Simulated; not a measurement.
Runs of the program on HfTc. It takes space group Pm-3m (No. 221, cubic). The conventional cell has a = 3.270 Å, b = 3.270 Å, c = 3.270 Å, α = 90.00°, β = 90.00°, γ = 90.00°. Around Hf (site symmetry m-3m) lie 8 Tc at 2.83 Å. Tc (site symmetry m-3m) is surrounded by 8 Hf at 2.83 Å.

| level | pressure (GPa) | relaxed volume (Å³/atom) |
| --- | --- | --- |
| revPBE | 0.0 | 17.69 |
| LDA | 0.0 | 16.38 |
| BLYP | 0.0 | 18.08 |
| PBEsol | 0.0 | (b) |
| RPBE | 0.0 | (a) |

Alike in all rows: task relaxation of cell and atoms; potentials or basis all-electron LAPW, scalar-relativistic; no spin polarisation; cell relaxed; k mesh 8 × 8 × 8; smearing fermi-dirac 0.05 eV; basis error allowed 0.001 eV/atom.

**Question.** Estimate the missing entries.

**Answer.** (a) 17.79; (b) 16.80.

Runs at the PBE level aren't shown here.

Timing: 5 timed runs behind this (inputs of 2 atoms) took 55 to 59 s of wall time each (median 59 s), on one thread of Arm Neoverse V2. The hosts were shared with other jobs. The program was a development build.
